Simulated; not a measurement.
H2SeO4 and a variant

Base: an entry of the Crystallography Open Database (COD), ions relaxed with PBE at fixed cell.

```
H Se O
1.0
     4.62330    0.00000    0.00000
     0.00000    8.18070    0.00000
     0.00000    0.00000    8.54160
H Se O
8 4 16
Cartesian
  0.8675 2.2349 2.5014
  3.1791 1.8555 6.0402
  1.4442 5.9458 6.7722
  3.7558 6.3252 1.7694
  3.4161 4.4259 4.1869
  1.1045 7.8452 4.3547
  3.5188 3.7548 -0.0839
  1.2072 0.3355 8.6255
  0.8586 4.4057 3.2205
  3.1703 7.8653 5.3211
  1.4530 3.7750 7.4913
  3.7647 0.3154 1.0503
  1.5794 2.9094 2.7779
  3.8910 1.1810 5.7637
  0.7323 5.2713 7.0487
  3.0439 6.9997 1.4929
  4.2927 3.9201 4.3730
  1.9810 0.1703 4.1686
  2.6423 4.2606 0.1022
  0.3306 8.0104 8.4394
  2.0845 5.2132 3.9349
  4.3962 7.0579 4.6067
  0.2271 2.9675 8.2057
  2.5388 1.1228 0.3359
  0.1615 5.1280 1.9370
  2.4732 7.1430 6.6046
  2.1501 3.0527 6.2078
  4.4618 1.0377 2.3338
```

Atoms are numbered from 1 in the order listed; like atoms form one site, named after its first atom.

The numbers come from a DFT calculation (PBE, plane waves and PAW, scalar-relativistic, 420 eV cutoff, Γ-centred 5×3×3 k-points, Fermi–Dirac smearing 0.02 eV).

Gradients in 10²¹ V/m², for some of the sites:

```csv
site,atoms,V_zz base,η base,V_zz variant,η variant
H1,1,2.50,0.17,2.60,0.17
H4,4,2.50,0.17,2.41,0.16
Se10,10,-7.59,0.62,-7.88,0.59
Se11,11,-7.59,0.62,-7.29,0.67
O13,13,16.07,0.90,15.99,0.94
O15,15,16.07,0.90,16.04,0.91
O16,16,16.07,0.90,16.09,0.87
O17,17,16.09,0.84,16.05,0.84
O18,18,16.09,0.84,16.12,0.83
O19,19,16.09,0.84,16.22,0.83
O20,20,16.09,0.84,15.97,0.86
O21,21,18.68,0.15,18.80,0.14
O24,24,18.68,0.15,18.64,0.13
O25,25,18.61,0.14,18.57,0.15
```

Problem. Which change was made?
A. atom 21 (O) moved by 0.05 Å along (-0.032, -0.038, 0.009) Å
B. volume scaled by 1.03, ions relaxed
C. equal xy, yz and zx engineering shear strains of +4 %, ions relaxed
D. z stretched by 3 %, ions relaxed

Solution. C. It leaves 28 symmetry-distinct sites where the base has 7; another option leaves as many, so the size and sign of the changes have to decide. The largest change of V_zz is on Se11, from -7.59 to -7.29. The whole tensor moves most on O17, by 1.64 along its most changed direction. In per cent, |V_zz| changes by -4 to +4 on H, -4 to +4 on Se, -1 to +1 on O (all sites that start above 0.5). The table leaves out 14 of the 28 sites, with |V_zz| up to 18.76; their tensors move by 0.83 at most along any direction. The statements above cover all sites.

Run times: 5 timed runs behind this (inputs of 28 atoms) took 35 s to 2 min of wall time each (median 55 s), on 4 threads of Arm Neoverse V2. Launch command: `dft run input.yaml --threads 4 --pin off --max-ram 8192MiB --backend cpu --events-out ev --progress --plain --runs-dir out`. The hosts were shared, and the program was a development build.
